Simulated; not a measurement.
Computed with DFT PBE, scalar-relativistic, plane waves, PAW. All cells share a 420 eV cutoff and Γ-centred k meshes spaced at most about 0.3 Å⁻¹ (about 0.25 or finer for metals, 2π included). No spin polarisation.

These are static total energies at zero pressure.

Task: Which of these relaxed structures of HfTe₃ is the lowest in energy?
A.

```xyz
8
Lattice="5.9536 0.0000 0.0000 0.0000 3.9145 0.0000 -0.6936 0.0000 10.5714" Properties=species:S:1:pos:R:3 pbc="T T T"
Hf    1.4898    2.9358    1.7021
Hf    3.7702    0.9786    8.8692
Te    2.3236    2.9358    7.2024
Te    2.9364    0.9786    3.3689
Te    4.4668    2.9358    0.5230
Te    0.7932    0.9786   10.0483
Te    5.2127    2.9358    7.1947
Te    0.0473    0.9786    3.3766
```

B.

```xyz
4
Lattice="0.0000 3.7101 3.7101 3.7101 0.0000 3.7101 3.7101 3.7101 0.0000" Properties=species:S:1:pos:R:3 pbc="T T T"
Hf    0.0000    0.0000    0.0000
Te    3.7101    3.7101    3.7101
Te    1.8550    1.8550    1.8550
Te    5.5651    5.5651    5.5651
```

Result: A. The other, B, lies 0.63 eV/atom higher. Forms: A P2_1/m; B BiF3 (D0_3) type, Fm-3m. Counting Te atoms around Hf (those within 1.25 times the shortest such distance or 1.15 times the sum of covalent radii, 1.27 where that leaves under three; a plus sign parts nearer from farther groups): A has Hf 8; B has Hf 8+6. A holds Te–Te pairs (shortest 2.89 Å); in B the shortest Te–Te distance is 3.21 Å, near bonding range too. Origin: A, reached from a Materials Project cell; B, invented.

No dispersion correction is applied, so the spacing and binding between layers, chains or molecules are poorly described (P2_1/m), and this can change margins and order among such cells. Spin–orbit coupling, which can matter for Hf and Te, is left out. Cells relaxed within their symmetry can be saddle points. Some structure types and database cells were kept out of the candidates from the start, so a known form may be missing.
